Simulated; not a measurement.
# Magnetic orders of LiVS$_{2}$

Level of theory: DFT PBE, scalar-relativistic, plane waves, PAW.

```xyz
4
Lattice="3.3803 0.0000 0.0000 -1.6902 2.9274 0.0000 0.0000 0.0000 6.1381" Properties=species:S:1:pos:R:3 pbc="T T T"
Li    0.0000    0.0000    3.0690
V     0.0000    0.0000    0.0000
S     0.0000    1.9516    1.4425
S     1.6902    0.9758    4.6956
```

```json
{
 "plane-wave cutoff": "420 eV",
 "Γ-centred k-mesh": "12×12×8",
 "occupation rule": "Gaussian smearing, 0.1 eV",
 "list of starting moments (μB, in atom order)": "0 2 0 0",
 "check for lower electronic states after the SCF": "off"
}
```

Each order was relaxed in cell and atoms. A propagation vector, in units of the reciprocal vectors, doubles the cell, which takes an equally dense mesh. Site moments are spin moments in atom-centred spheres that scale with the neighbour distance. The states are those that the runs reached from these starts; a lower one can exist.

Order the starts by the energy of the state that they reach, lowest first.
A. ferromagnetic
B. antiferromagnetic, doubled cell, propagation vector (0, 1/2, 0)
C. no spin

B (0.00 meV/atom), A (21.8 meV/atom), C (31.8 meV/atom).

| start | ends | energy above lowest (meV/atom) | site moments (μB) | gap on mesh (eV) | volume (Å³/atom) |
| --- | --- | --- | --- | --- | --- |
| no spin | non-magnetic | 31.8 | none over 0.05 | metal | 14.82 |
| ferromagnetic | ferromagnetic | 21.8 | V +1.67 | metal | 15.85 |
| antiferromagnetic, doubled cell, propagation vector (0, 1/2, 0) | antiferromagnetic | 0.00 | V +1.39, V -1.39 | metal | 15.43 |

Cost: 3 runs of about 6.4 core-minutes in all, on Intel Xeon Platinum 8488C (Sapphire Rapids) (shared hosts).